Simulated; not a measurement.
YbS:

```
Yb S
1.0
     0.00000    2.83850    2.83850
     2.83850    0.00000    2.83850
     2.83850    2.83850    0.00000
Yb S
1 1
Direct
  0.50000 0.50000 0.50000
  0.00000 0.00000 0.00000
```

Base run:

- Program: an electronic-structure code
- Functional: r2SCAN
- Potentials or basis: built-in PAW
- Cutoff: 500 eV (not typed: the program's choice for these potentials)
- k mesh: 8 × 8 × 8
- Occupations: fermi-dirac, width 0.05 eV
- Spin: collinear spin, ferromagnetic start
- Starting moments: [1.0, 0.0] μB

Its results: band gap on the k mesh none (metal or under the smearing width); pressure -3.7 GPa; net moment 0.00 μB per cell.

Question: The run is repeated on the same cell with these changes: functional from r2SCAN to PBE; cutoff from 500 eV (not typed: the program's choice for these potentials) to 420 eV (not typed: the program's choice for these potentials); occupations from fermi-dirac, width 0.05 eV to gaussian, width 0.012 eV. What comes out?

Answer: Band gap on the k mesh none (metal or under the smearing width); pressure -2.8 GPa; net moment 0.02 μB per cell; site moments Yb +0.02; S +0.00 μB.

Caveats: spin-orbit coupling is left out, which moves the levels of the heavy elements; without U or exact exchange the f levels are misplaced, which can close gaps and shift moments and volumes; the starting moments weren't kept; the magnetic or orbital state may not be the lowest (some runs); the PAW data sets come from PBE, with cores solved anew for the run's functional, which leaves a small shift of forces and pressure (some runs).

Wall-clock times with 2 atoms in the input: PBE single point, 4.8 s; r2SCAN band structure, 18 s. They ran on 2 threads of Intel Xeon Platinum 8259CL (Skylake/Cascade Lake). Launch command: `dft run input.yaml --threads 2 --pin off --max-ram 5632MiB --backend cpu --events-out ev --progress --plain --runs-dir out`. Each time covers all that its run computed. The hosts were shared, so the times are rough. The program was a development build.
